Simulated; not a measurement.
## ZnO: Hg on a Zn site

Computed with a plane-wave PAW code (scalar-relativistic, PAW set soft_2): PBEsol, no spin polarisation, 420 eV cutoff, k-mesh 2×2×2 shifted by half a step.

The relaxed host crystal (Kohn–Sham gap 0.70 eV):

```
CELL_PARAMETERS angstrom
3.23052 0.00000 0.00000
-1.61526 2.79771 0.00000
0.00000 0.00000 5.21394
ATOMIC_POSITIONS crystal
Zn 0.66667 0.33333 0.50064
Zn 0.33333 0.66667 0.00064
O 0.66667 0.33333 0.87967
O 0.33333 0.66667 0.37967
```

Supercell of 36 atoms, rows of the matrix [[1,2,1],[-2,-1,1],[1,-1,1]] times the cell vectors; Hg on a Zn site at (0.667, 0.333, 0.501) in fractions of the cell above. Atoms are relaxed at the host's cell.

Distances from the Hg atom (Å), by shell of the perfect crystal:

```csv
shell,perfect crystal,"relaxed, charge 0"
4 O,1.97,2.21
12 Zn,3.22 (3.21 to 3.23),3.26 (3.24 to 3.30)
1 O,3.24,3.30
```

```
charge  gap of the cell on the mesh (eV)           carriers
     0                              1.68  none in the bands
```

On this mesh the host's own supercell has a gap of 1.98 eV.

Formation energy of the neutral defect: 2.90 eV, taking atoms from and to the elements' standard states (no corrections for gases), so it belongs to those chemical potentials alone.

Caveats: semilocal functionals make gaps too small, which shifts levels too; small supercell, so energies and levels can be off by tenths of an eV; the atoms kept the symmetry of the start, so a distorted state could lie lower.

Timing: 4 of the runs behind this (inputs of 4 to 36 atoms) needed 1.8 to 31 s of wall time each, on 8 threads of Arm Neoverse V1. Among them: PBEsol cell relaxation (4 atoms), 3.8 s; PBEsol single point (36 atoms), 5.2 s; PBEsol relaxation (36 atoms), 31 s. Each time covers all that its run computed. The machines were shared, so the times are rough. The program was a development build.
